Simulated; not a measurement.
**VSe2: single point with PBEsol**

Crystal: VSe2.

```xyz
3
Lattice="3.3550 0.0000 0.0000 -1.6775 2.9055 0.0000 0.0000 0.0000 6.1340" Properties=species:S:1:pos:R:3 pbc="T T T"
Se    1.6775    0.9685    4.6005
Se    0.0000    1.9370    1.5335
V     0.0000    0.0000    0.0000
```

```
Program             : unnamed code
Task                : single point
Functional          : PBEsol
Potentials or basis : built-in PAW
Cutoff              : 420 eV (not typed: the program's choice for these potentials)
k mesh              : 9 × 9 × 5
Occupations         : fermi-dirac, width 0.05 eV
Spin                : no spin polarisation
```

```
Pressure               : -2.3 GPa
Largest force          : 0.127 eV/Å
Band gap on the k mesh : none (metal or under the smearing width)
```

Forces in eV/Å, atoms in the order of the input:
```
Se   0.000  0.000 -0.127
Se   0.000  0.000  0.127
V    0.000  0.000  0.000
```

Stress tensor (GPa, compression positive):
```
-3.64  0.00  0.00
 0.00 -3.64  0.00
 0.00  0.00  0.34
```

Levels at points of the mesh, in eV from the Fermi level:
```
           k point  band 19  band 20  band 21  band 22  band 23  band 24  band 25  band 26  band 27
(0.00, 0.00, 0.00)    -2.48    -0.34    -0.15    -0.14    -0.14     0.81     0.81     3.25     3.25
```

Wall time 2.4 s on 2 threads of Arm Neoverse V2 (shared host), peak memory 0.38 GiB.

Caveat: this functional lacks dispersion, which binds the layers, so the pressure and a relaxed spacing across them are unreliable; the run has no spin polarisation; the PAW data sets come from PBE, with cores solved anew for the run's functional, which leaves a small shift of forces and pressure. With open d or f shells a metallic result of PBEsol can be an artefact of self-interaction; +U or a hybrid may open a gap.
